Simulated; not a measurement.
# MnPd: input and output of an SCF run

System: MnPd, an experimental structure (space group Pm-3m, primitive cell doubled); the cell holds 4 atoms. Source: COD entry 1522753, which need not be the ambient phase.

Method: DFT, PBE, PAW, plane waves, scalar-relativistic in a development build ahead of 0.2.0.

The input:

```yaml
crystal:
  lattice:
    - [6.3, 0.0, 0.0]
    - [0.0, 3.15, 0.0]
    - [0.0, 0.0, 3.15]
  atoms:
    - { symbol: Pd, position: [0.25, 0.5, 0.5], spin: 1.0 }
    - { symbol: Pd, position: [0.75, 0.5, 0.5], spin: 1.0 }
    - { symbol: Mn, position: [0.0, 0.0, 0.0], spin: -4.5 }
    - { symbol: Mn, position: [0.5, 0.0, 0.0], spin: -4.5 }
magnetization:
  spin_polarized: true
hamiltonian:
  xc: pbe
  pseudopotentials: { kind: paw }
basis:
  ecutwfc: 420
kpoints:
  mp_grid: { grid: [5, 9, 9] }
scf:
  occupations: { method: fermi_dirac, width: 0.1 }
  lower_state_search: "off"
output:
  forces: true
  stress: true
  write_density: true
  write_potential: true
  elf: true
  volumetric_format: npy
```

The run was started with:
```sh
dft run input.yaml --threads 2 --pin off --max-ram 5120MiB --backend cpu --events-out ev --progress --plain --runs-dir out
```

Output (shortened):

```
Pseudopotentials: kind: paw
Pseudopotential: Pd, paw, valence charge 18, recommended cutoff 420 eV (normal), Pd.paw
Pseudopotential: Mn, paw, valence charge 15, recommended cutoff 420 eV (normal), Mn.paw
Functional definition: PBE
Crystal: 4 atoms, lattice volume = 62.512 Å³
Basis set: ecut = 420 eV, 1229 PW (Γ), exchange–correlation on 90×48×48 points (8 copies of the dense FFT grid, shifted against one another)
Bands: 47, of which v1, the nominal top of the filled ones, is band 33 counted from 1 (32 counted from 0)
Symmetry: 32 space group operations
Space group: Pm-3m (ITA 221), of the structure as read, at distance tolerance 4.0e-5 Å
Magnetic group: BNS 221.92 (UNI 1594), of the structure as read, at distance tolerance 4.0e-5 Å
k-points: 45 of 405
Non-local potential: Pd, projectors of the file, l = 0: 2, l = 1: 2, l = 2: 2, l = 3: 1
Non-local potential: Mn, projectors of the file, l = 0: 3, l = 1: 2, l = 2: 3, l = 3: 1
Initial density: superposition of atomic densities (chi_scale 0.1, normalization cell)
Starting moments: Σ|m| = 11 μB on 4 of 4 sites
Initial wavefunctions: pseudopotential atomic-orbital guess
Functional: x = pbe(κ = 0.804, μ = 0.2195149727645171), c = pbe(β = 0.06672455060314922)
SCF iter   1: F=—  HF=-21754.217871 eV  |F-HF|=—  |Δ(HF+E_count)|=         —  Δρ=3.51e-1 (↑3.51e-1 ↓1.34e-1)  dr2=1.90e2  dr2_m=1.12e1  M=-3.835 μB ∫|m|=4.890 μB  β_m=0.30  ethr=3.10e-3  ⟨swp⟩=5.4  Hψ=13941  notcnv=0  defer=98
preconditioner: auto → Kerker (q_TF=auto, 2.753 Å⁻¹)  [metal: Δε(μ)=0.004 eV  Ē_g=8.558 eV  σ=0.100 eV  W_gap=0.01  n_scr=16 (ndim 8)  ℏωp=27.4 eV  f_vac=0.000  D(μ)=8.76/eV (n_scr^D=150)]
spin=Collinear: Kerker preconditioning applied to the charge; magnetization (m = ρ↑ − ρ↓) channel mixes plain (no charge-response kernel on spin).
SCF iter   2: F=—  HF=-21746.967525 eV  |F-HF|=—  |Δ(HF+E_count)|=    7.25e0  Δρ=1.64e-1 (↑7.50e-2 ↓1.64e-1)  dr2=2.89e1  dr2_m=1.78e0  M=-7.300 μB ∫|m|=7.333 μB  β_m=0.30  ethr=3.10e-3  ⟨swp⟩=4.0  Hψ=10258  notcnv=0  defer=245
SCF iter   3: F=—  HF=-21743.705564 eV  |F-HF|=—  |Δ(HF+E_count)|=    3.26e0  Δρ=5.59e-2 (↑5.59e-2 ↓4.80e-2)  dr2=1.88e0  dr2_m=9.53e-1  M=-8.428 μB ∫|m|=8.456 μB  β_m=0.30  ethr=3.10e-3  ⟨swp⟩=3.2  Hψ=8467  notcnv=0  defer=334
SCF iter   4: F=—  HF=-21743.732658 eV  |F-HF|=—  |Δ(HF+E_count)|=   2.71e-2  Δρ=3.94e-2 (↑3.94e-2 ↓3.68e-2)  dr2=2.53e-1  dr2_m=7.75e-1  M=-8.627 μB ∫|m|=8.670 μB  β_m=0.30  ethr=2.84e-3  ⟨swp⟩=2.3  Hψ=6487  notcnv=0  defer=285
SCF iter   5: F=—  HF=-21743.879197 eV  |F-HF|=—  |Δ(HF+E_count)|=   1.47e-1  Δρ=3.42e-2 (↑2.50e-2 ↓3.42e-2)  dr2=5.46e-2  dr2_m=4.97e-1  M=-8.728 μB ∫|m|=8.788 μB  β_m=0.30  ethr=3.83e-4  ⟨swp⟩=2.2  Hψ=6548  notcnv=0  defer=285
SCF iter   6: F=—  HF=-21743.953724 eV  |F-HF|=—  |Δ(HF+E_count)|=   7.45e-2  Δρ=2.20e-2 (↑2.13e-2 ↓2.20e-2)  dr2=8.44e-2  dr2_m=2.55e-1  M=-8.782 μB ∫|m|=8.854 μB  β_m=1.00  ethr=8.27e-5  ⟨swp⟩=2.0  Hψ=7677  notcnv=0  defer=276
SCF iter   7: F=—  HF=-21743.965981 eV  |F-HF|=—  |Δ(HF+E_count)|=   1.23e-2  Δρ=3.92e-3 (↑3.92e-3 ↓2.95e-3)  dr2=3.55e-3  dr2_m=6.05e-3  M=-8.888 μB ∫|m|=8.993 μB  β_m=1.00  ethr=8.27e-5  ⟨swp⟩=2.0  Hψ=7119  notcnv=0  defer=276
SCF iter   8: F=—  HF=-21744.000096 eV  |F-HF|=—  |Δ(HF+E_count)|=   3.41e-2  Δρ=1.95e-3 (↑1.95e-3 ↓9.01e-4)  dr2=1.46e-3  dr2_m=7.83e-4  M=-8.911 μB ∫|m|=9.032 μB  β_m=0.30  ethr=5.38e-6  ⟨swp⟩=2.0  Hψ=5489  notcnv=0  defer=276
Mixer restart at iter 8: flushing history
spin-set hold released at iteration 8 (site moments contracting): the magnetisation degrees of freedom join the quasi-Newton model from the next iteration; the mixer history was flushed
SCF iter   9: F=—  HF=-21744.024604 eV  |F-HF|=—  |Δ(HF+E_count)|=   2.45e-2  Δρ=1.70e-3 (↑1.70e-3 ↓1.37e-3)  dr2=6.02e-4  dr2_m=1.06e-3  M=-8.924 μB ∫|m|=9.048 μB  β_m=0.65  ethr=2.21e-6  ⟨swp⟩=1.5  Hψ=4882  notcnv=0  defer=276
SCF iter  10: F=—  HF=-21744.050597 eV  |F-HF|=—  |Δ(HF+E_count)|=   2.60e-2  Δρ=1.04e-3 (↑1.04e-3 ↓8.01e-4)  dr2=1.38e-3  dr2_m=1.57e-4  M=-8.956 μB ∫|m|=9.094 μB  β_m=0.61  ethr=9.13e-7  ⟨swp⟩=2.0  Hψ=7537  notcnv=0  defer=276
SCF iter  11: F=—  HF=-21744.050458 eV  |F-HF|=—  |Δ(HF+E_count)|=   1.39e-4  Δρ=6.67e-4 (↑6.41e-4 ↓6.67e-4)  dr2=3.81e-4  dr2_m=1.54e-4  M=-8.958 μB ∫|m|=9.098 μB  β_m=0.65  ethr=9.13e-7  ⟨swp⟩=2.0  Hψ=6162  notcnv=0  defer=276
SCF iter  12: F=—  HF=-21744.050461 eV  |F-HF|=—  |Δ(HF+E_count)|=   2.77e-6  Δρ=3.65e-4 (↑1.36e-4 ↓3.65e-4)  dr2=3.07e-5  dr2_m=3.02e-5  M=-8.958 μB ∫|m|=9.100 μB  β_m=0.68  ethr=5.77e-7  ⟨swp⟩=1.5  Hψ=4688  notcnv=0  defer=276
SCF iter  13: F=—  HF=-21744.050469 eV  |F-HF|=—  |Δ(HF+E_count)|=   8.61e-6  Δρ=6.33e-5 (↑4.20e-5 ↓6.33e-5)  dr2=8.93e-7  dr2_m=1.24e-6  M=-8.958 μB ∫|m|=9.101 μB  β_m=0.84  ethr=4.65e-8  ⟨swp⟩=2.1  Hψ=5977  notcnv=0  defer=276
SCF iter  14: F=-21744.050470 eV  HF=-21744.050470 eV  |F-HF|=3.17e-8  |Δ(HF+E_count)|=   7.78e-7  Δρ=1.12e-5 (↑1.12e-5 ↓8.42e-6)  dr2=7.33e-8  dr2_m=3.30e-8  M=-8.958 μB ∫|m|=9.101 μB  ethr=1.52e-10  ⟨swp⟩=12.2  Hψ=29028  notcnv=0
SCF 1 converged in 14 iterations: F = -21744.050470 eV  dr2 = 7.33e-8
  greatest PAW one-centre occupation: 1.002 electrons in one spin orbital (limit 2), on the Mn atom at site 3 (counted from 0), in its partial waves of l = 1
SCF converged after 14 iterations
Magnetization: -8.9584 μB (28.5208 up, 37.4792 down)
Absolute magnetization: 9.1012 μB (∫|ρ↑−ρ↓|, with the PAW one-centre terms)
Spin contamination: 0.1824 ħ² per cell (⟨S²⟩ above its minimum at these occupations)
Per-site moments (μB) at R_I (Å): [(-0.3497, 1.1252), (-0.3497, 1.1252), (-3.9937, 1.1252), (-3.9937, 1.1252)]
Free energy (F): -21744.050470 eV
Harris-Foulkes:  -21744.050470 eV  (|F-HF|=3.17e-8)
Internal energy: -21743.972208 eV  (E = F + TS)
E sigma→0 (E₀):  -21744.011339 eV
Entropy (-TS):   -0.078262 eV (-19.566 meV/atom)
Fermi energy:    16.489560 eV
--- Per-component energies (eV) ---
  E_band       = -847.429245
  E_kinetic    = 1625.468168
  E_local      = -7634.855589  (includes V_loc(G=0)·N_el)
  E_nonlocal   = 931.245280
  E_hartree    = 3104.411713
  E_xc         = -560.636571
  E_vxc        = -708.662022  (∫ρ·V_xc dr)
  E_paw        = -10109.387350  (= ΣΔE_a)
  E_vpaw       = -1269.453149  (= ΣTr[D̂ρ^β])
  E_aug_tail   = 0.000333  (compensation charges beyond the density's cutoff)
  E_ewald      = -9100.218191
  E_smearing   = -0.078262  (= −TS)
  E_closure    = 0.000000  (closes the sum)
  Σ components = -21744.050470   (vs F -21744.050470, Δ=0.00e0)
--- Forces (eV/Å), atoms counted from 1 ---
  atom   1  Pd     0.00000000    -0.00000000     0.00000000
  atom   2  Pd     0.00000000    -0.00000000     0.00000000
  atom   3  Mn    -0.00000000    -0.00000000     0.00000000
  atom   4  Mn    -0.00000000    -0.00000000     0.00000000
  max |Σ_I F_I| component: 1.52e-28 eV/Å
--- Stress (GPa, compression-positive) ---
       -2.566221       0.000000       0.000000
        0.000000      -3.557984       0.000000
        0.000000       0.000000      -3.557984
  P = ⅓ Tr σ = -3.2274 GPa (-32.274 kbar)
--- Band table (eV; the first three rows and the last of 90) ---
k-point 0 ↑: bands = ["-67.9612", "-67.9584", "-60.4876", "-60.4855", "-33.7055", "-33.6678", "-33.6678", "-33.6619", "-33.6619", "-33.6588", "-29.3261", "-29.2895", "-29.2895", "-29.2891", "-29.2891", "-29.2867", "9.1592", "11.8052", "12.1193", "12.1265", "12.8441", "13.1907", "13.7217", "13.7217", "14.1802", "14.1853", "14.1853", "14.5268", "16.4468", "16.7096", "17.4323", "17.4323", "17.7100", "17.7147", "18.2435", "18.7207", "18.7207", "18.7209", "19.2813", "24.4910", "24.4910", "24.4910", "30.9182", "30.9182", "31.0283", "31.3426", [...]
k-point 1 ↑: bands = ["-67.9609", "-67.9581", "-60.4873", "-60.4852", "-33.7054", "-33.6733", "-33.6680", "-33.6671", "-33.6614", "-33.6581", "-29.3250", "-29.2938", "-29.2929", "-29.2892", "-29.2891", "-29.2867", "9.3745", "11.9496", "12.1955", "12.2295", "12.7915", "12.9207", "13.6684", "14.1243", "14.1295", "14.1845", "14.2222", "14.3280", "16.3728", "16.8972", "17.5406", "17.6110", "17.6495", "17.7362", "18.3130", "18.5108", "18.5111", "18.6685", "19.2888", "23.4140", "24.9972", "24.9972", "28.8546", "28.9983", "31.1175", "31.3174", [...]
k-point 2 ↑: bands = ["-67.9601", "-67.9573", "-60.4867", "-60.4845", "-33.7053", "-33.6871", "-33.6835", "-33.6654", "-33.6602", "-33.6564", "-29.3222", "-29.3055", "-29.3018", "-29.2893", "-29.2881", "-29.2868", "9.9884", "12.1872", "12.2739", "12.3888", "12.5149", "13.3203", "13.5393", "13.9162", "13.9847", "13.9899", "14.3196", "14.9647", "16.2531", "17.3337", "17.3374", "17.7063", "17.7369", "18.0739", "18.0746", "18.1057", "18.4835", "18.5323", "19.2899", "21.4299", "26.3047", "26.3049", "26.4170", "26.7160", "31.2365", "31.2843", [...]
k-point 44 ↓: bands = ["-68.2666", "-68.2658", "-64.8187", "-64.8180", "-34.0447", "-34.0437", "-34.0331", "-34.0324", "-33.9955", "-33.9805", "-33.5642", "-33.5598", "-33.5558", "-33.5554", "-33.5490", "-33.5471", "11.3588", "11.7130", "11.9606", "12.2186", "12.2350", "12.3003", "12.3326", "12.5287", "13.5127", "13.5321", "14.0108", "14.0848", "14.6520", "14.7214", "14.7304", "14.7844", "14.8004", "14.8224", "14.9282", "14.9969", "18.1784", "18.9112", "19.4189", "20.3646", "22.0119", "22.2124", "22.7982", "23.1602", "25.3345", "26.8733", [...]
```

Among 13 converged runs of this cell from various starts and settings, this end is 12.1 meV/atom above the lowest found (antiferromagnetic, site moments Pd1 0.00, Pd2 0.00, Mn3 3.95, Mn4 -3.95 μB, total 0.00 μB per cell, no gap on the k-mesh). Sign patterns typed on Pd1 Pd2 Mn3 Mn4: ++++, ++--, +--+, +-+-, 00+0; other orders that fit weren't typed.

The run took 22 s on 2 threads of Intel(R) Xeon(R) Processor @ 2.50GHz (Skylake/Cascade Lake) (shared host), peak memory 0.51 GiB.
